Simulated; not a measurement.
Relaxation of Na₂Te

Level of theory: DFT PBE, scalar-relativistic, plane waves, PAW. (420 eV cutoff, 9×9×9 k-mesh, Gaussian smearing of 0.02 eV, no spin polarisation)

What was changed in Cs2Se: Cs → Na, Se → Te on all its sites, cell and atoms relaxed.

Command:

```bash
dft run input.yaml --threads 1 --pin off --max-ram 1331MiB --backend cpu --events-out ev --progress --plain --runs-dir out
```

Input:

```yaml
crystal:
  lattice:
    - [2.5114035674, 1.4499595257, 4.0985823593]
    - [-2.5114035674, 1.4499595257, 4.0985823593]
    - [0.0, -2.8999190513, 4.0985823594]
  atoms:
    - { symbol: Na, position: [0.7499250918, 0.7499250918, 0.7499250918] }
    - { symbol: Na, position: [0.2500749082, 0.2500749082, 0.2500749082] }
    - { symbol: Te, position: [0.0, 0.0, 0.0] }
basis:
  ecutwfc: 420
kpoints:
  mp_grid: { grid: [9, 9, 9] }
hamiltonian:
  xc: pbe
scf:
  occupations: { method: gaussian, width: 0.02 }
output:
  forces: true
  stress: true
  eigenvalues: true
relax:
  adjacent_minimum: "off"
  f_tol: 0.01
  max_steps: 60
  cell: { stress_tol: 0.1 }
```

F is the free energy. Steps run on the plane waves of an earlier cell, but the last one, and at times one on the way, on a freshly chosen basis, so a repeated geometry can differ a little in energy.

Steps:

```tsv
step	F − F(1) (eV)	largest force component (eV/Å)	V (Å³/atom)	P (GPa)
1	0.0000	0.001	29.849	2.24
2	-0.0503	0.001	31.728	0.71
3	-0.0572	0.000	32.686	0.09
4	-0.0576	0.000	32.686	0.09
```

Relaxed structure:

```xyz
3
Lattice="2.5882 1.4943 4.2258 -2.5882 1.4943 4.2258 0.0000 -2.9885 4.2258" Properties=species:S:1:pos:R:3 pbc="T T T"
Na    0.0000    0.0000    9.5078
Na    0.0000    0.0000    3.1695
Te    0.0000    0.0000    0.0000
```

It takes space group Fm-3m (No. 225, cubic). Conventional cell: a = 7.320 Å, b = 7.320 Å, c = 7.320 Å, α = 90.00°, β = 90.00°, γ = 90.00°. Na (site symmetry -43m) is surrounded by 4 Te at 3.17 Å. Te (site symmetry m-3m) is surrounded by 8 Na at 3.17 Å.

The run converged. The run took of the order of 27 core-seconds.